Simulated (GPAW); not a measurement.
# ZnSe (Stilleite) (F-43m) in GPAW: a series of runs, part 3 of 3

GPAW 26.7.0.

**6. Band structure, r2SCAN, spin-orbit coupling, no magnetisation**

run.py

```python
import numpy as np
from ase.dft.bandgap import bandgap
from ase.io import read, write
from ase.units import GPa
from gpaw import GPAW, PW
from gpaw.spinorbit import soc_eigenstates

atoms = read('ZnSe.xyz')

calc = GPAW(mode=PW(600),
            xc='MGGA_X_R2SCAN+MGGA_C_R2SCAN',
            kpts={'size': (7, 7, 7), 'gamma': True},
            occupations={'name': 'fermi-dirac', 'width': 0.05},
            nbands=18,
            convergence={'density': 1e-05, 'energy': 1e-05},
            maxiter=150,
            txt='gpaw.txt')
atoms.calc = calc
energy = atoms.get_potential_energy()
forces = atoms.get_forces()
stress = atoms.get_stress()
calc.write('gs.gpw')
write('result.traj', atoms)
print(f'Energy: {energy:.6f} eV')
print('Forces (eV/A):')
print(forces.round(4))
print('Stress (GPa):', (stress / GPa).round(3))
print('Fermi level:', round(calc.get_fermi_level(), 4), 'eV')
print(f'Gap: {bandgap(calc)[0]:.4f} eV, direct: {bandgap(calc, direct=True)[0]:.4f} eV')

path = atoms.cell.bandpath('GXWKGLUWLK,UX', npoints=80, eps=1e-4)
bs_calc = calc.fixed_density(kpts=path, symmetry='off', nbands=29,
                             convergence={'bands': 'CBM+6.0', 'eigenstates': 1e-6}, txt='bands.txt')
bs = bs_calc.band_structure()
bs.write('bs.json')
print(f'Gap on the path: {bandgap(bs_calc)[0]:.4f} eV')

soc = soc_eigenstates(bs_calc, theta=90, phi=45, ignore_xc_potential=True)
np.savetxt('soc_bands.dat', soc.eigenvalues(), fmt='%.4f')
mesh = soc_eigenstates('gs.gpw', theta=90, phi=45, ignore_xc_potential=True)
np.savetxt('soc_mesh.dat', mesh.eigenvalues(), fmt='%.4f')
print('Fermi level with spin-orbit coupling:', round(mesh.fermi_level, 4), 'eV')
```

ZnSe.xyz

```xyz
2
Lattice="0.0000000000 2.8338000000 2.8338000000 2.8338000000 0.0000000000 2.8338000000 2.8338000000 2.8338000000 0.0000000000" Properties=species:S:1:pos:R:3 pbc="T T T"
Se     4.2507000000      4.2507000000      4.2507000000
Zn     0.0000000000      0.0000000000      0.0000000000
```

Potentials or basis: GPAW PAW data sets (gpaw-data 1.2.1), pw.

The run is started by

```sh
> OMP_NUM_THREADS=1 python run.py
```

gpaw.txt:

```text
__  _  _
 | _ |_)|_||  |
 |__||  | ||/\| - 26.7.0

Input parameters:
  mode=PW(ecut=600.0),
  convergence={'density': 1e-05, 'energy': 1e-05},
  kpts=MonkhorstPack(size=(7, 7, 7), gamma=True),
  maxiter=150,
  nbands=18,
  occupations=Occupations(name='fermi-dirac', width=0.05),
  xc=XC(name='MGGA_X_R2SCAN+MGGA_C_R2SCAN')

Diagonalizing LCAO Hamiltonian
Converting LCAO to pw mode

                    Se

       Zn

Atoms  # Å, Bohr magnetons
|   | symbol |        x |        y |        z |    initial magnetic moments |
|---|--------|----------|----------|----------|-----------------------------|
| 0 |     Se | 4.250700 | 4.250700 | 4.250700 | ( 0.0000,  0.0000,  0.0000) |
| 1 |     Zn | 0.000000 | 0.000000 | 0.000000 | ( 0.0000,  0.0000,  0.0000) |

Unit cell  # Å
| periodic |        x |        y |        z |  lengths |    angles |
|----------|----------|----------|----------|----------|-----------|
|      yes | 0.000000 | 2.833800 | 2.833800 | 4.007598 | 60.000000 |
|      yes | 2.833800 | 0.000000 | 2.833800 | 4.007598 | 60.000000 |
|      yes | 2.833800 | 2.833800 | 0.000000 | 4.007598 | 60.000000 |

Number of symmetries: 24
Symmetry operations  # r_c * U_cc + t_c -> r_c
|    | kind |            matrix            |
|----|------|------------------------------|
|  0 |  E   |  1, 0, 0,  0, 1, 0,  0, 0, 1 |
|  1 |  σ   |  1, 0, 0,  0, 0, 1,  0, 1, 0 |
|  2 |  σ   |  1, 0,-1,  0, 1,-1,  0, 0,-1 |
|  3 |  C3  |  1, 0,-1,  0, 0,-1,  0, 1,-1 |
|  4 |  C3  |  1,-1, 0,  0,-1, 1,  0,-1, 0 |
|  5 |  σ   |  1,-1, 0,  0,-1, 0,  0,-1, 1 |
|  6 |  σ   |  0, 1, 0,  1, 0, 0,  0, 0, 1 |
|  7 |  C3  |  0, 1, 0,  0, 0, 1,  1, 0, 0 |
|  8 |  C2  |  0, 1,-1,  1, 0,-1,  0, 0,-1 |
|  9 |  S4  |  0, 1,-1,  0, 0,-1,  1, 0,-1 |
| 10 |  C3  |  0, 0, 1,  1, 0, 0,  0, 1, 0 |
| 11 |  σ   |  0, 0, 1,  0, 1, 0,  1, 0, 0 |
| 12 |  S4  |  0, 0,-1,  1, 0,-1,  0, 1,-1 |
| 13 |  C3  |  0, 0,-1,  0, 1,-1,  1, 0,-1 |
| 14 |  S4  |  0,-1, 1,  1,-1, 0,  0,-1, 0 |
| 15 |  C2  |  0,-1, 1,  0,-1, 0,  1,-1, 0 |
| 16 |  C3  |  0,-1, 0,  1,-1, 0,  0,-1, 1 |
| 17 |  S4  |  0,-1, 0,  0,-1, 1,  1,-1, 0 |
| 18 |  S4  | -1, 1, 0, -1, 0, 1, -1, 0, 0 |
| 19 |  C3  | -1, 1, 0, -1, 0, 0, -1, 0, 1 |
| 20 |  C3  | -1, 0, 1, -1, 1, 0, -1, 0, 0 |
| 21 |  S4  | -1, 0, 1, -1, 0, 0, -1, 1, 0 |
| 22 |  σ   | -1, 0, 0, -1, 1, 0, -1, 0, 1 |
| 23 |  C2  | -1, 0, 0, -1, 0, 1, -1, 1, 0 |

BZ-sampling:
  Number of BZ points: 343
  Number of IBZ points: 20

  Monkhorst-Pack size: [7, 7, 7]
  Monkhorst-Pack shift: [0, 0, 0]

K-points  # in reciprocal-cell coordinates
|     |                                coordinates |     weight |
|-----|--------------------------------------------|------------|
|   0 | (  0.00000000,   0.00000000,   0.00000000) | 0.00291545 |
|   1 | (  0.14285714,   0.14285714,   0.00000000) | 0.01749271 |
|   2 | (  0.14285714,   0.14285714,   0.14285714) | 0.02332362 |
|   3 | (  0.28571429,   0.14285714,   0.14285714) | 0.03498542 |
|   4 | (  0.28571429,   0.28571429,   0.00000000) | 0.01749271 |
|   5 | (  0.28571429,   0.28571429,   0.14285714) | 0.06997085 |
|   6 | (  0.28571429,   0.28571429,   0.28571429) | 0.02332362 |
|   7 | (  0.42857143,  -0.28571429,  -0.28571429) | 0.03498542 |
|   8 | (  0.42857143,   0.28571429,  -0.42857143) | 0.13994169 |
|   9 | (  0.42857143,   0.28571429,  -0.28571429) | 0.06997085 |
| ... |                                            |            |
|  19 | (  0.42857143,   0.42857143,   0.42857143) | 0.02332362 |

Plane wave coefficients: 1532
Cutoff: 600.0 eV

Spin-components: 1 (collinear spins)
Bands:           18
Projectors:      11
Spin-degeneracy: 2
Datatype:        complex128

Parallelization:
  kpt:    1
  domain: 1
  band:   1

Density:
  Valence electrons: 18.0
  Components: 1
  Grid points: [24 24 24]
  Charge: 0.0  # |e|

Potential:
  Grid points: [24 24 24]

species:
  Se:
    name:    Selenium
    Z:       34.0
    valence: 6
    core:    28
    charge:  0.0  # [|e|]
    compensation charges:
      type: gauss
      rc: 0.27  # [Å]
      lmax: 2
    cutoffs:
      filter: 1.77  # [Å]
      core: 2.67  # [Å]
    projectors
    | kind |    occ | energy [eV] | rcut [Å] |
    |------|--------|-------------|----------|
    |   4s |  2.000 |     -17.277 |    0.847 |
    |   4p |  4.000 |      -6.512 |    1.005 |
    |    s |        |       9.935 |    0.847 |
    |    p |        |      20.699 |    1.005 |
    |    d |        |       0.000 |    0.847 |

    Using partial waves for Se as LCAO basis

  Zn:
    name:    Zinc
    Z:       30.0
    valence: 12
    core:    18
    charge:  0.0  # [|e|]
    compensation charges:
      type: gauss
      rc: 0.37  # [Å]
      lmax: 2
    cutoffs:
      filter: 2.14  # [Å]
      core: 2.28  # [Å]
    projectors
    | kind |    occ | energy [eV] | rcut [Å] |
    |------|--------|-------------|----------|
    |   4s |  2.000 |      -5.977 |    1.286 |
    |   4p |  0.000 |      -1.117 |    1.270 |
    |   3d | 10.000 |     -10.142 |    1.180 |
    |    s |        |      21.234 |    1.286 |
    |    p |        |      26.095 |    1.270 |
    |    d |        |      17.070 |    1.180 |

    Using partial waves for Zn as LCAO basis

Reference energy: -114964.858784  # eV

eigensolver:
  PPCG
  Converge bands: occupied
  niter=2

density mixing:
  MSR1-Mixer
  Pratt-step length: 0.05
  Maximum mixing coefficient: 0.75
  Old densities: 10
  SVD Regularization: 0.005
  Good broyden scale: 1.0
  Trust region scale: 1.0
  Backstep threshold: 4.0
  History deletion threshold: 6.0
  Fourier metric: weight=20.0, sigma=0.015

occupation numbers:
  Fermi-Dirac:
    width: 0.0500  # eV

poisson solver:
  ecut: 4800.0  # eV

xc functional:
  name: MGGA_X_R2SCAN+MGGA_C_R2SCAN with 2 nearest neighbor stencil

convergence criteria:
- Maximum integral of absolute [dens]ity change: 1e-05 electrons / valence electron
- Maximum [total energy] change in last 3 cyles: 1e-05 eV / valence electron
- Maximum integral of absolute [eigenst]ate change: 4e-08 eV^2 / valence electron
maximum number of iterations: 150

SCF iterations
|iter     | |      energy | eigst |  dens |
|---------|-|-------------|-------|-------|
|iter:   1| |  -23.996640 | -0.27 |       |
|iter:   2| |  -22.229358 | -0.94 | -1.29 |
|iter:   3| |-57992243.604795 | +7.13 | -1.25 |
|iter:   4| |  -10.726035 | +1.95 | +2.79 |
|iter:   5| |  -22.096439 | +0.58 | -0.67 |
|iter:   6| |  -22.179151 | -1.10 | -2.12 |
|iter:   7| |  -22.178176 | -2.77 | -2.07 |
|iter:   8| |  -22.177972 | -3.89 | -2.65 |
|iter:   9| |  -22.177892 | -4.39 | -2.81 |
|iter:  10| |  -22.177893c| -6.01 | -3.77 |
|iter:  11| |  -22.177894c| -6.66 | -4.01 |
|iter:  12| |  -22.177892c| -7.19 | -3.95 |
|iter:  13| |  -22.177892c| -7.74c| -4.76 |
|iter:  14| |  -22.177892c| -8.02c| -5.46c|

Converged in 14 steps
Energy contributions relative to reference atoms: (reference = -114964.858784)

Energy contributions:
  Kinetic:          23.601832
  Coulomb:         -20.316172
  Zero:             -0.121606
  External:          0.000000
  Xc:              -25.341946
  Entropy:          -0.000000
  Spinorbit:         0.000000
  ----------------------------
  Free energy:     -22.177892
  Extrapolated:    -22.177892

dipole moment: (-7.006367, -7.006367, -7.006367)  # |e|*Ang

Fermi level: 4.574
Eigenvalues  # (at kpt = [0.000, 0.000, 0.000])
| band index |      eig [eV] | occ [0-2] |
|------------|---------------|-----------|
|          0 |       -10.149 |     2.000 |
|          1 |        -3.086 |     2.000 |
|          2 |        -3.086 |     2.000 |
|          3 |        -3.085 |     2.000 |
|          4 |        -2.674 |     2.000 |
|          5 |        -2.674 |     2.000 |
[... 10 lines left out ...]
|         16 |        17.373 |     0.000 |
|         17 |        17.373 |     0.000 |

Gap: 1.870 eV
Transition (v -> c):
  (s=0, k=0, n=8, [0.00, 0.00, 0.00]) -> (s=0, k=0, n=9, [0.00, 0.00, 0.00])
No difference between direct/indirect transitions

Forces  # eV/Ang
|        x |       y |        z |
|----------|---------|----------|
|  0.00000 | 0.00000 | -0.00000 |  # Se   0
| -0.00000 | 0.00000 | -0.00000 |  # Zn   1

Stress tensor  # eV/Ang^3
|         x |         y |        z |
|-----------|-----------|----------|
|  0.002581 | -0.000000 | 0.000000 |
| -0.000000 |  0.002581 | 0.000000 |
|  0.000000 |  0.000000 | 0.002581 |

# Writing to gs.gpw (mode='')
```

Results:

* Free energy: -22.1779 eV
* Pressure: -0.4 GPa
* Band gap on the k mesh: 1.74 eV, direct
* Band gap along the path: 1.74 eV, direct

Levels at the corners of the path, in eV from the valence-band top:
```tsv
point	band 15	band 16	band 17	band 18	band 19	band 20	band 21	band 22
Γ	0.00	0.00	0.00	0.00	1.74	1.74	6.08	6.08
X	-2.46	-2.46	-2.28	-2.28	3.21	3.21	3.75	3.75
W	-3.06	-2.88	-2.83	-2.81	5.67	5.71	5.91	6.03
K	-3.34	-3.22	-1.96	-1.96	3.86	3.86	5.88	5.98
Γ	0.00	0.00	0.00	0.00	1.74	1.74	6.08	6.08
L	-1.13	-1.13	-0.90	-0.90	2.92	2.92	6.71	6.71
U	-3.34	-3.22	-1.96	-1.96	3.86	3.86	5.88	5.98
W	-3.06	-2.88	-2.83	-2.81	5.67	5.71	5.91	6.03
L	-1.13	-1.13	-0.90	-0.90	2.92	2.92	6.71	6.71
K	-3.34	-3.22	-1.96	-1.96	3.86	3.86	5.88	5.98
U	-3.34	-3.22	-1.96	-1.96	3.86	3.86	5.88	5.98
X	-2.46	-2.46	-2.28	-2.28	3.21	3.21	3.75	3.75
```

Caveat: spin-orbit coupling was added after a scalar SCF, so levels and gaps hold it while energy, forces, pressure and moments don't; this program's spin-orbit splittings come out too wide for heavy elements; the PAW data sets were made with another functional, which shifts forces and pressure a little.

**7. Overview**

| task | level | potentials or basis | spin | band path | band points | spin axis theta (degrees) | spin axis phi (degrees) | gap on the mesh (eV) | V0 of scaled cells (Å³/atom) | B0 (GPa) |
| --- | --- | --- | --- | --- | --- | --- | --- | --- | --- | --- |
| equation of state | vdW-DF-cx | GPAW PAW data sets (gpaw-data 1.2.1), pw | off | - | - | - | - | - | 23.08 | 60 |
| equation of state | M06-L+D4 | GPAW PAW data sets (gpaw-data 1.2.1), pw | off | - | - | - | - | - | - | - |
| equation of state | BP86 | PAW data sets generated in the run's folder for this functional, pw | off | - | - | - | - | - | 23.55 | 57 |
| band structure | vdW-DF-cx | GPAW PAW data sets (gpaw-data 1.2.1), pw | SOC, no magnetisation | GXWKGLUWLK,UX | 100 | 54.7 | 45 | 1.14 | - | - |
| band structure | r2SCAN | GPAW PAW data sets (gpaw-data 1.2.1), pw | SOC, no magnetisation | GXWKGLUWLK,UX | 80 | 90 | 45 | 1.74 | - | - |

Alike in all rows: cell as given; k mesh 7 × 7 × 7; cutoff (eV) 600; smearing fermi-dirac 0.05 eV.

Caveats: the PAW data sets were made with another functional, which shifts forces and pressure a little (some runs); spin-orbit coupling was added after a scalar SCF, so levels and gaps hold it while energy, forces, pressure and moments don't (some runs); this program's spin-orbit splittings come out too wide for heavy elements (some runs).

Absolute energies hang on the potentials; compare differences alone.

**8. How close it comes**

Step 5. Measured gap of ZnSe: 2.695 eV (an exciton energy, a little under the gap; 300 K; “Alloy Disordering Effects on the Thermal Conductivity and Energy Gap Temperature Dependence of Cd1−xZnxSe Ternary Crystals Grown by the Bridgman Method”, 2023, pmc:10253836). This calculation gives 1.14 eV (-1.56 eV). So large a miss can be the level of theory's own, or it may mean another phase, state or a wrong row. The value is that of vdW-DF-cx, without temperature or zero-point motion.

Step 6. A measured gap of ZnSe is 2.695 eV (an exciton energy, a little under the gap; 300 K; “Alloy Disordering Effects on the Thermal Conductivity and Energy Gap Temperature Dependence of Cd1−xZnxSe Ternary Crystals Grown by the Bridgman Method”, 2023, pmc:10253836); the calculated 1.74 eV misses it by -0.95 eV. The value is that of r2SCAN, without temperature or zero-point motion.
